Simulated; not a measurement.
The cell comes from COD entry 4124025, which wasn't checked; take it as a given geometry. The listed cell was then made from it by scaling, straining or moving an atom.

BaGaSnH: DFT, LDA, all-electron LAPW, scalar-relativistic. What sets it apart from a plain run of this crystal: equal xy, yz and zx engineering shear strains of +2 %.

Command: `dft run input.yaml --threads 1 --pin off --max-ram 4096MiB --backend cpu --events-out ev --progress --plain --runs-dir out` The run took 7.1 min on 1 thread of AMD EPYC 7R43 64-Core Processor (Zen 3) (shared host), peak memory 1.2 GiB.

```yaml
crystal:
  lattice:
    - [4.5914004162, 0.0459140042, 0.0459140042]
    - [-2.2559375141, 3.9533123972, 0.0168056919]
    - [0.054257, 0.054257, 5.4257]
  atoms:
    - { symbol: Ba, position: [0.3333333333, 0.6666666667, 0.0] }
    - { symbol: Ga, position: [0.0, 0.0, 0.5877] }
    - { symbol: Sn, position: [0.6666666667, 0.3333333333, 0.4594] }
    - { symbol: H, position: [0.0, 0.0, 0.9092] }
kpoints:
  mp_grid: { grid: [6, 6, 5] }
  band_path:
    path:
      - [0.0, 0.0, 0.0]
      - [0.0, -0.5, 0.0]
      - [0.0, 0.0, 0.5]
      - [0.0, 0.0, 0.0]
      - [-0.5, 0.0, 0.0]
      - [-0.5, 0.5, -0.5]
      - [0.0, 0.0, 0.0]
      - [-0.5, 0.0, -0.5]
      - [-0.5, 0.5, 0.0]
    npoints: 5
scf:
  occupations: { method: fermi_dirac, width: 0.02 }
hamiltonian:
  xc: lda
  pseudopotentials: { kind: all_electron, lapw: { basis_error: 0.0005 } }
output:
  forces: true
  stress: true
  eigenvalues: true
```

Output (standing set-up lines are left out):

```
LAPW: plane waves up to 10.161 Å⁻¹, error target 5.0e-4 eV per atom; small_component_spin mean_spin; H in spheres of 0.582 Å, 1 of its electrons in bands, Dirac shells []; Ga in spheres of 1.163 Å, 21 of its electrons in bands, Dirac shells []; Sn in spheres of 1.206 Å, 32 of its electrons in bands, Dirac shells []; Ba in spheres of 1.206 Å, 28 of its electrons in bands, Dirac shells []
Crystal: 4 atoms, lattice volume = 99.026 Å³
Basis set: ecut = 393.34559147045877 eV, 1779 PW (Γ), exchange–correlation at level 2
Symmetry: 1 space group operations
Space group: P1 (ITA 1), of the structure as read, at distance tolerance 4.6e-5 Å
k-points: 92 of 180 (time reversal used)
SCF iter   1: F=—  HF=-441989.642554 eV  |F-HF|=—  |Δ(HF+E_count)|=         —  Δρ=2.93e-2  dr2=1.09e0  ethr=1.32e-3  ⟨swp⟩=2.0  Hψ=29057  notcnv=0
preconditioner: auto → Resta (q_TF=auto, 2.644 Å⁻¹)  ε∞=2.8  [insulator: Δε(μ)=0.228 eV  Ē_g=16.905 eV  σ=0.020 eV  W_gap=0.99  n_scr=22 (ndim 8)  ℏωp=22.4 eV  f_vac=0.001  D(μ)=0.01/eV (n_scr^D=0)  ε∞_Penn≈2.8]
SCF iter   2: F=—  HF=-441989.264404 eV  |F-HF|=—  |Δ(HF+E_count)|=   3.78e-1  Δρ=1.37e-2  dr2=2.62e-1  ethr=1.32e-3  ⟨swp⟩=3.0  Hψ=14713  notcnv=0
iter 3 solved again at ethr=2.89e-5 eV; its pass at ethr=3.19e-4 eV (dr2=2.37e-2 eV) is discarded
SCF iter   3: F=—  HF=-441989.203327 eV  |F-HF|=—  |Δ(HF+E_count)|=   6.11e-2  Δρ=4.36e-3  dr2=2.37e-2  ethr=2.89e-5  ⟨swp⟩=2.0  Hψ=24319  notcnv=0
SCF iter   4: F=—  HF=-441989.175072 eV  |F-HF|=—  |Δ(HF+E_count)|=         —  Δρ=2.13e-3  dr2=5.99e-3  ethr=2.89e-5  ⟨swp⟩=3.0  Hψ=14706  notcnv=0
the basis was enlarged: its passes take 317.1 KiB over the memory plan, 1 of 1 planned eigensolver slots
SCF iter   5: F=—  HF=-441989.174828 eV  |F-HF|=—  |Δ(HF+E_count)|=   2.44e-4  Δρ=6.40e-4  dr2=6.04e-4  ethr=7.30e-6  ⟨swp⟩=2.0  Hψ=13436  notcnv=0
SCF iter   6: F=—  HF=-441989.174673 eV  |F-HF|=—  |Δ(HF+E_count)|=   1.55e-4  Δρ=2.26e-4  dr2=7.05e-5  ethr=7.37e-7  ⟨swp⟩=3.0  Hψ=13551  notcnv=0
SCF iter   7: F=—  HF=-441989.174689 eV  |F-HF|=—  |Δ(HF+E_count)|=   1.59e-5  Δρ=5.27e-5  dr2=3.29e-6  ethr=8.59e-8  ⟨swp⟩=3.0  Hψ=13479  notcnv=0
SCF iter   8: F=—  HF=-441989.174689 eV  |F-HF|=—  |Δ(HF+E_count)|=   3.63e-7  Δρ=1.64e-5  dr2=4.13e-7  ethr=4.01e-9  ⟨swp⟩=3.0  Hψ=13441  notcnv=0
SCF iter   9: F=-441989.174688 eV  HF=-441989.174689 eV  |F-HF|=1.57e-8  |Δ(HF+E_count)|=   8.95e-8  Δρ=5.00e-6  dr2=3.22e-8  ethr=5.04e-10  ⟨swp⟩=3.0  Hψ=13578  notcnv=0
SCF 1 converged in 9 iterations: F = -441989.174688 eV  dr2 = 3.22e-8
NSCF: frozen V_eff on 41 k-points
SCF converged after 9 iterations
Free energy (F): -441989.174688 eV
Harris-Foulkes:  -441989.174689 eV  (|F-HF|=1.57e-8)
Internal energy: -441989.174661 eV  (E = F + TS)
E sigma→0 (E₀):  -441989.174675 eV
Entropy (-TS):   -0.000027 eV (-0.007 meV/atom)
Fermi energy:    10.506404 eV
--- Per-component energies (eV) ---
  E_band       = -8325.738157
  E_kinetic    = 466072.185463
  E_xc         = -11565.135302
  E_electrostatic = -896496.224822  (all electrons and nuclei)
  E_smearing   = -0.000027  (= −TS)
  E_closure    = 0.000000  (closes the sum)
  E_atoms      = -441973.161636  (free atoms, spherical and without spin; not in F)
  Σ components = -441989.174688   (vs F -441989.174688, Δ=0.00e0)
  Basis errors (estimates in eV, not in F): energy 2.3e-4 per atom: plane waves 2.2e-4 (1.4e-4 summed), levels above the bands 1.4e-117, relativity 9.8e-9, radial functions 1.6e-5, core shells 6.7e-8; eigenvalues (radial functions only) 5.8e-6; not estimated: angular momenta, meshes, grids; target (lapw.basis_error) 5.0e-4; muffin-tin radii H 0.582 Å, Ga 1.163 Å, Sn 1.206 Å, Ba 1.206 Å
--- Forces (eV/Å), atoms counted from 1 ---
  atom   1  Ba     0.00445726    -0.01661797    -0.03527608
  atom   2  Ga     0.00459199    -0.01735851     0.03851183
  atom   3  Sn     0.01761285     0.05609091     0.05055061
  atom   4  H     -0.02666341    -0.02211422    -0.05380416
  max |Σ_I F_I| component: 1.78e-5 eV/Å
--- Stress (GPa, compression-positive) ---
       -3.505922      -0.497258      -0.343596
       -0.497258      -3.938189      -0.562709
       -0.343596      -0.562709      -3.619454
  P = ⅓ Tr σ = -3.6879 GPa (-36.879 kbar)
--- Band table (eV; the first three rows and the last of 92) ---
  k-point 0: bands = ["-457.6397", "-457.6396", "-457.6308", "-457.6296", "-457.6266", "-226.7385", "-164.1278", "-164.1171", "-164.1146", "-132.3902", "-117.9193", "-83.6179", "-83.6062", "-83.6046", "-73.8503", "-73.8482", "-73.8034", "-73.2567", "-73.2518", "-73.2505", "-73.2423", "-73.2418", "-17.5601", "-10.3242", "-10.3225", "-10.2563", "-10.2545", "-10.2442", "-4.5033", "-4.4532", "-4.4488", "-4.4196", "-4.4181", "-2.8374", "-2.5808", "-2.5738", "1.1436", "5.7906", "8.9903", "9.7953", "9.9622", "10.8673", "13.3450", "13.4458", "13.5361", "13.8382", "14.0389", "14.1602", "14.3249", "14.8097"]
  k-point 1: bands = ["-457.6397", "-457.6396", "-457.6308", "-457.6296", "-457.6266", "-226.7385", "-164.1278", "-164.1171", "-164.1146", "-132.3902", "-117.9193", "-83.6179", "-83.6062", "-83.6046", "-73.8503", "-73.8482", "-73.8034", "-73.2567", "-73.2518", "-73.2505", "-73.2423", "-73.2418", "-17.5595", "-10.3241", "-10.3225", "-10.2565", "-10.2547", "-10.2440", "-4.5025", "-4.4530", "-4.4487", "-4.4198", "-4.4183", "-2.8938", "-2.5792", "-2.5720", "1.3405", "5.4367", "9.2523", "9.9351", "10.0983", "10.9121", "12.5440", "12.6317", "13.1628", "13.4179", "13.5568", "14.9517", "15.3401", "15.4394"]
  k-point 2: bands = ["-457.6397", "-457.6396", "-457.6308", "-457.6296", "-457.6266", "-226.7385", "-164.1278", "-164.1171", "-164.1146", "-132.3902", "-117.9193", "-83.6179", "-83.6062", "-83.6046", "-73.8503", "-73.8482", "-73.8034", "-73.2567", "-73.2518", "-73.2505", "-73.2423", "-73.2418", "-17.5586", "-10.3241", "-10.3224", "-10.2567", "-10.2549", "-10.2436", "-4.5012", "-4.4526", "-4.4486", "-4.4201", "-4.4186", "-2.9795", "-2.5765", "-2.5692", "1.7027", "4.8692", "9.8645", "10.2497", "10.4000", "10.6128", "11.8440", "11.9224", "12.7447", "12.9380", "12.9645", "15.7713", "16.5630", "16.9826"]
  k-point 91: bands = ["-457.6397", "-457.6396", "-457.6308", "-457.6296", "-457.6266", "-226.7385", "-164.1278", "-164.1171", "-164.1146", "-132.3902", "-117.9193", "-83.6179", "-83.6062", "-83.6046", "-73.8503", "-73.8482", "-73.8034", "-73.2567", "-73.2518", "-73.2505", "-73.2423", "-73.2418", "-17.5345", "-10.3274", "-10.3153", "-10.2580", "-10.2557", "-10.2385", "-4.4949", "-4.4577", "-4.4461", "-4.4255", "-4.4140", "-2.9934", "-2.8026", "-2.6548", "2.7985", "4.3030", "6.8417", "8.6552", "9.2165", "11.5399", "13.2243", "13.7098", "14.5659", "15.2843", "15.4545", "15.8771", "15.9955", "16.3962"]
```
